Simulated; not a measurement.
**Cu as a strained film**

These are results of DFT PBE, scalar-relativistic, plane waves, PAW, not measurements. Run with 420 eV cutoff, 24×24×12 k-mesh, Gaussian smearing of 0.10 eV, no spin polarisation.

Starting point, cell and atoms relaxed:

```xyz
2
Lattice="2.5680 0.0000 0.0000 -1.2840 2.2240 0.0000 0.0000 0.0000 4.1935" Properties=species:S:1:pos:R:3 pbc="T T T"
Cu    0.0000    1.4826    1.0484
Cu    1.2840    0.7413    3.1451
```

The a-b plane is strained alike in both directions, as on a substrate, while c and the atoms relax within the symmetry that the strain leaves. Stress is positive in compression; energies are free energies at the smearing used, per atom. In a metal the modulus and the response of c depend on the k mesh and the smearing, and in simple metals such as Al they can be off by tens of per cent.

```csv
strain (%),c (Å),σ in plane (GPa),ΔE (meV/atom)
-6.0,4.3829,23.82,92.34
-4.0,4.3147,14.02,37.22
-2.0,4.2545,6.02,7.97
+0.0,4.1935,-0.29,0.00
+2.0,4.1445,-5.28,8.87
+4.0,4.0875,-8.85,30.64
+6.0,4.0211,-10.98,60.79
```

Task: Get the biaxial modulus twice, from the stresses and from the energies of the innermost pair.

Result: From stress: M = −Δσ/Δε = (6.02 − (-5.28)) / 0.040 = 282 GPa. Two in-plane directions each store σε/2, so the energy density is Mε²: M = (mean ΔE)/(V ε²) = 8.42 meV / (11.975 Å³ × 0.020²) × 0.16022 GPa Å³/meV = 282 GPa. The two agree.

Task: How well does Mε², with M from the stresses, predict the outermost points?

Result: 76.0 meV predicted against 92.3 computed at -6.0 %; 76.0 meV predicted against 60.8 computed at +6.0 %. Compression costs more than stretching, the usual sign of bonds that stiffen as they shorten.

Task: How does c respond, and up to what thickness can a film with 1 % or 2 % misfit stay coherent on a thick substrate?

Result: c answers with ε_c = −0.65 ε. In an isotropic solid that ratio is 2ν/(1 − ν), so ν = r/(2 + r) = 0.25. A film of thickness h stores Mε²h per area, 28.2 mJ/m² per nm at 1 %. The Matthews–Blakeslee balance for pure edge misfit dislocations, h = b/(8πf(1 + ν)) × (ln(h/b) + 1), with b taken as the in-plane vector a = 2.57 Å, solved by iteration, gives 2.8 nm at f = 1 % and 0.9 nm at 2 %. This is an isotropic estimate in which the moduli cancel; the real Burgers vector, glide system, anisotropy and slow kinetics can shift it by a factor of a few, mostly upward.

This form isn't the element's structure at ambient conditions.

Wall-clock times with 2 atoms in the input, where recorded: PBE single point, 3.7 s on one thread of AMD EPYC 9R45 (Zen 5); PBE cell relaxation (6 runs), 41 to 84 s each on one thread of Intel Xeon Platinum 8488C (Sapphire Rapids). Launch command: `dft run input.yaml --threads 1 --pin off --max-ram 2560MiB --backend cpu --events-out ev --progress --plain --runs-dir out`. This isn't a like-for-like benchmark. The hosts were shared, and the program was a development build.
